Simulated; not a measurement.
**Al2Pt: how the settings move a relaxation**

Aim: see which settings change the result for Al2Pt, by how much, and at what cost.

Program: an electronic-structure code. Level of theory: reference: DFT, r2SCAN, all-electron LAPW, scalar-relativistic. These are calculated values, not measurements.

1 further run of the same task is left out (it didn't finish).

### Step 1. Starting point

Symmetry: Fm-3m, No. 225, cubic system. Conventional cell: a = 5.789 Å, b = 5.789 Å, c = 5.789 Å, α = 90.00°, β = 90.00°, γ = 90.00°. Around Al (site symmetry -43m) lie 4 Pt at 2.51 Å. Pt (site symmetry m-3m) has 8 Al at 2.51 Å as nearest neighbours.

As a file:

```
CELL_PARAMETERS angstrom
0.00000 2.89468 2.89468
2.89468 0.00000 2.89468
2.89468 2.89468 0.00000
ATOMIC_POSITIONS crystal
Al 0.25000 0.25000 0.25000
Al 0.75000 0.75000 0.75000
Pt 0.00000 0.00000 0.00000
```

### Step 2. The reference run

The input, input.yaml:

```yaml
crystal:
  lattice:
    - [0.0, 2.8946769512, 2.8946769512]
    - [2.8946769512, 0.0, 2.8946769512]
    - [2.8946769512, 2.8946769512, 0.0]
  atoms:
    - { symbol: Al, position: [0.25, 0.25, 0.25] }
    - { symbol: Al, position: [0.75, 0.75, 0.75] }
    - { symbol: Pt, position: [0.0, 0.0, 0.0] }
kpoints:
  mp_grid: { grid: [10, 10, 10] }
scf:
  occupations: { method: fermi_dirac, width: 0.05 }
hamiltonian:
  xc: r2scan
  pseudopotentials: { kind: all_electron, lapw: { basis_error: 0.001 } }
output:
  forces: true
  stress: true
relax:
  f_tol: 0.005
  max_steps: 80
  cell: {}
```

Run with:

```bash
dft run input.yaml --threads 1 --pin off --max-ram 3072MiB --backend cpu --events-out ev --progress --plain --runs-dir out
```

### Step 3. Changing settings: scf.algorithm density_mixing, lower_state_search off

input.yaml, as its differences from that of step 2:

```diff
@@ -13,2 +13,4 @@
   occupations: { method: fermi_dirac, width: 0.05 }
+  algorithm: density_mixing
+  lower_state_search: "off"
 hamiltonian:
```

What does the calculation give? Wanted: for each run, ending; energy change; pressure; gap; force.

The runs gave:

```
                                                    run     ending  energy change  pressure (GPa)  gap (eV)  force (eV/Å)  cycles  time
                                              reference  converged              0             0.0      0.00          0.00      26  84 s
1: scf.algorithm density_mixing, lower_state_search off  converged   0.0 meV/atom             0.0      0.00          0.00      26  87 s
```

**Reading.** The changed input (solver and search for lower states) leaves the energy the same to the digits printed.

Time and hardware: 3 timed runs behind this (inputs of 3 atoms; 1 unconverged or failed) lasted 84 s to 7.2 min of wall time each, on one thread of Arm Neoverse V1. The hosts were shared, so the times are rough. The program was a development build.
